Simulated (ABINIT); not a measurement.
Runs of ABINIT 10.8.3 (patched build) on CuO (Tenorite). It takes space group C2/c (No. 15, monoclinic). The conventional cell has a = 4.684 Å, b = 3.423 Å, c = 5.129 Å, α = 90.00°, β = 99.54°, γ = 90.00°. Around Cu (site symmetry -1) lie 4 O at 1.95 to 1.96 Å. O (site symmetry 2) is surrounded by 4 Cu at 1.95 to 1.96 Å. 

```csv
level,potentials or basis,cutoff (eV),gap on the mesh (eV),pressure (GPa),largest force (eV/Å)
PBE,PseudoDojo NC SR PBE v0.4.1 standard,1252,none,5.5,0.29
PBEsol,PseudoDojo NC SR PBEsol v0.4.1 standard,1143,none,-4.0,(b)
LDA,PseudoDojo NC SR LDA v0.4.1 standard,1252,none,-9.7,0.49
PBE,SG15 NC PBE v1.2,1088,none,(c),(a)
```

Alike in all rows: task single point; no spin polarisation; cell as given; k mesh 8 × 8 × 4; smearing fermi-dirac 0.05 eV.

**Question.** Fill in the values left out.

**Answer.** (a) 0.26; (b) 0.39; (c) 5.3.

Caveats: the run has no spin polarisation; semilocal functionals often make such compounds metallic where correlation or magnetic order opens a gap, which also shifts bond lengths.

A gap of «none» marks a metal or a gap under the smearing width.

Wall times with 4 atoms in the input: PBE single point (2 runs), 61 s to 1.7 min each on 4 MPI ranks; PBEsol single point, 5.5 min on one thread; LDA single point, 5.7 min on one thread. They ran on Arm Neoverse V1 or Arm Neoverse V2. Launch command of the longest: `abinit run.abi > log 2>&1`. This isn't a like-for-like benchmark. The hosts were shared with other jobs.
